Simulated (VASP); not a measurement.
Crystal: Al3Pt2.

```
CELL_PARAMETERS angstrom
4.20714 0.00000 0.00000
-2.10357 3.64349 0.00000
0.00000 0.00000 5.18896
ATOMIC_POSITIONS crystal
Al 0.00000 0.00000 0.00000
Al 0.33333 0.66667 0.64683
Al 0.66667 0.33333 0.35317
Pt 0.33333 0.66667 0.16613
Pt 0.66667 0.33333 0.83388
```

The cell comes from a database or a generator and needn't be the stable form of this composition.

| Property | Result |
| --- | --- |
| Program | VASP 6.6.1 |
| Task | relaxation of cell and atoms |
| Functional | PBE |
| Potentials or basis | VASP PAW PBE potentials, release 64 (Al, Pt) |
| Cutoff | 600 eV |
| k mesh | 6 × 6 × 4 |
| Occupations | gaussian, width 0.1 eV |
| Spin | no spin polarisation |

At the start: pressure 4.0 GPa; volume 15.91 Å³/atom.

Question: Where does the relaxation end?

Answer: Over 5 steps the energy falls by 4.7 meV/atom and the volume is 16.29 Å³/atom (+2.4 %); space group P-3m1 (No. 164, to 0.05 Å).

The path:
```tsv
step	energy change (eV)	largest force (eV/Å)	pressure (GPa)	volume (Å³)
1	0.0000	0.0666	3.96	79.54
2	0.0168	0.0614	-4.71	84.15
3	-0.0231	0.0515	-0.05	81.49
4	-0.0231	0.0519	0.00	81.45
5	-0.0233	0.0201	0.05	81.46
```

Final structure:
```xyz
5
Lattice="4.2440 0.0000 0.0000 -2.1220 3.6754 0.0000 0.0000 0.0000 5.2221" Properties=species:S:1:pos:R:3 pbc="T T T"
Al   -2.1220    3.6754    0.0000
Al    0.0000    2.4503    3.3772
Al    2.1220    1.2251    1.8449
Pt    0.0000    2.4503    0.8711
Pt    2.1220    1.2251    4.3510
```

Time and hardware: the PBE cell relaxation behind this (5 atoms in its input) took 1.9 min of wall time on one MPI rank of Intel Xeon Platinum 8488C (Sapphire Rapids). Launch command: `mpirun -np 1 vasp_std > vasp.out`. The host was shared with other jobs, which can slow a run.
